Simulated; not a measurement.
## SiTe2 under changes of volume

One of the cells (29.516 Å³/atom); the others are scaled copies at fixed shape and fractional positions:

```
Te Si
1.0
     3.80047    0.00000    0.00000
    -1.90024    3.29130    0.00000
     0.00000    0.00000    7.07909
Te Si
2 1
Cartesian
  1.9002 1.0971 1.6041
  0.0000 2.1942 5.4750
  0.0000 0.0000 0.0000
```

The cell comes from a database or a generator and needn't be the stable form of this composition.

- Program: an electronic-structure code
- Functional: r2SCAN
- Potentials or basis: built-in PAW
- Cutoff: 500 eV (not typed: the program's choice for these potentials)
- k mesh: 8 × 8 × 4
- Occupations: fermi-dirac, width 0.05 eV
- Spin: no spin polarisation

| volume (Å³/atom) | energy over the lowest point (meV/atom) | pressure (GPa) | largest force (eV/Å) |
| --- | --- | --- | --- |
| 27.745 | 20.41 | 4.0 | 0.608 |
| 28.336 | ? | ? | ? |
| 28.926 | 2.02 | 1.2 | 0.227 |
| 29.516 | 0.00 | 0.0 | 0.058 |
| 30.107 | 2.10 | -1.1 | 0.097 |
| 30.697 | 7.89 | -2.0 | 0.240 |
| 31.287 | 16.98 | -2.9 | 0.372 |

Question: What does the run at 28.336 Å³/atom give?

Answer: Energy over the lowest point 8.64 meV/atom; pressure 2.5 GPa; largest force 0.410 eV/Å.

Worked out: A Birch-Murnaghan fit of order 3 (a polynomial in V^(-2/3)) to the other rows has its minimum at 29.50 Å³/atom with B0 = V·E''(V) = 56 GPa and B' = 4.5 at fixed shape and positions, which overstates the stiffness. It gives 8.64 meV/atom at 28.336 Å³/atom, against the run's 8.64, and -dE/dV = 2.5 GPa, against 2.5.

Energies are extrapolated to zero smearing.

Caveats: the PAW data sets come from PBE, with cores solved anew for the run's functional, which leaves a small shift of forces and pressure.

Time and hardware: 7 timed runs behind this (r2SCAN single point; inputs of 3 atoms) took 3.5 to 5.9 s of wall time each (median 4.2 s), on 2 threads of AMD EPYC 7R43 (Zen 3). Launch command: `dft run input.yaml --threads 2 --pin off --max-ram 5632MiB --backend cpu --events-out ev --progress --plain --runs-dir out`. The hosts were shared, so the times are rough. The program was a development build.
